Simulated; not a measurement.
## Ti3Zn2O8: 17O NMR of the central transition

Cell: a Materials Project structure (computed, not necessarily an observed phase), atoms as given.

```cif
data_Ti3Zn2O8
_symmetry_space_group_name_H-M 'P6_3mc'
_symmetry_Int_Tables_number 186
_cell_length_a 5.9669
_cell_length_b 5.9669
_cell_length_c 9.5532
_cell_angle_alpha 90.000
_cell_angle_beta 90.000
_cell_angle_gamma 120.000
loop_
_atom_site_label
_atom_site_type_symbol
_atom_site_symmetry_multiplicity
_atom_site_Wyckoff_symbol
_atom_site_fract_x
_atom_site_fract_y
_atom_site_fract_z
Ti Ti 6 c 0.8373 0.1627 0.7435
Zn7 Zn 2 b 0.3333 0.6667 0.5288
Zn9 Zn 2 b 0.3333 0.6667 0.9177
O11 O 6 c 0.1629 0.3259 0.6457
O17 O 6 c 0.4819 0.9639 0.3656
O21 O 2 a 0.0000 0.0000 0.8498
O23 O 2 b 0.6667 0.3333 0.6329
```

One atom of each set is listed.

Method: Kohn–Sham DFT, r2SCAN, plane waves and PAW, scalar-relativistic, 500 eV cutoff, Γ-centred 5×5×3 k-points, Fermi–Dirac smearing 0.02 eV.

17O has I = 5/2 and Q = -25.58 mb (Pyykkö 2018); at 9.4 T its Larmor frequency is ν₀ = 54.3 MHz. Only the quadrupole interaction is simulated: positions count from each site's isotropic chemical shift, and J coupling is left out, as are shift anisotropy and dipolar coupling, which fast spinning averages.

(1) Give C_Q, η, the quadrupolar product P_Q = |C_Q|(1 + η²/3)^½, the second-order isotropic shift and the breadth of the pattern (fast magic-angle spinning) for each O site.

Results:

(1) 

| site | first shell | C_Q (MHz) | η | P_Q (MHz) | δ_QIS (ppm) | breadth (kHz) |
| --- | --- | --- | --- | --- | --- | --- |
| O11 | 2 Ti at 1.92 Å, 1 Zn at 2.09 Å; also 1 Zn at 3.14 Å | -1.78 | 0.85 | 1.98 | -8.00 | 0.978 |
| O17 | 2 Zn at 1.97–2.19 Å, 2 Ti at 2.03 Å | -1.89 | 0.32 | 1.92 | -7.48 | 0.934 |
| O21 | 3 Ti at 1.96 Å | 0.232 | 0.00 | 0.232 | -0.110 | 0.0128 |
| O23 | 1 Zn at 2.06 Å, 3 Ti at 2.06 Å | -1.23 | 0.00 | 1.23 | -3.09 | 0.359 |

δ_QIS = −(ν_Q²/30ν₀²)[I(I+1) − 3/4](1 + η²/3) × 10⁶ ppm with ν_Q = 3|C_Q|/[2I(2I−1)]; it falls as 1/B₀² in ppm, and the breadth as 1/B₀ in kHz.

An axis of threefold or higher order runs through O21 and O23, so V_zz lies along it and η is zero.

At this cell the r2SCAN pressure is -7 GPa, so with r2SCAN the cell would shrink if it were relaxed. The entry's cell may itself be off. The largest force is 0.5 eV/Å, so the atoms aren't at the calculated equilibrium and relaxing them would move these values.

Time and hardware: the run behind this (26 atoms in its input) took 2.4 min of wall time on one thread of Arm Neoverse V1. The command was `dft run input.yaml --threads 1 --pin off --max-ram 2560MiB --backend cpu --events-out ev --progress --plain --runs-dir out`. The host was shared, so the time is rough. The program was a development build.
